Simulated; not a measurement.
Crystal: NbC (Niobocarbide).

```
Nb C
1.0
     0.00000    2.23455    2.23455
     2.23455    0.00000    2.23455
     2.23455    2.23455    0.00000
Nb C
1 1
Direct
  0.00000 0.00000 0.00000
  0.50000 0.50000 0.50000
```

Program: an electronic-structure code. Alike in all runs: cell as given. Hardware: 1 thread of Arm Neoverse V1 (shared host).

**Question.** Order these runs on this cell by their wall time, lowest first.
A. task single point; level PBE; potentials or basis all-electron LAPW, scalar-relativistic; spin off; k mesh 10 × 10 × 10; cutoff (eV) 288; smearing gaussian 0.016 eV; basis error allowed 0.001 eV/atom; mesh quality not flagged
B. task band structure; level PBEsol; potentials or basis all-electron LAPW, relativistic spinors; spin SOC, no magnetisation; k mesh 7 × 7 × 7; cutoff (eV) 291; smearing fermi-dirac 0.05 eV; basis error allowed 0.001 eV/atom; mesh quality coarse
C. task single point; level PBE; potentials or basis all-electron LAPW, scalar-relativistic; spin off; k mesh 6 × 6 × 6; cutoff (eV) 266; smearing fermi-dirac 0.03 eV; basis error allowed 0.002 eV/atom; mesh quality coarse

**Answer.** C (2.9 s), A (7.6 s), B (74 s).

Caveats: some runs use coarse meshes; the k mesh is thin for a metal, which can move the energy by tens of meV per atom (some runs).
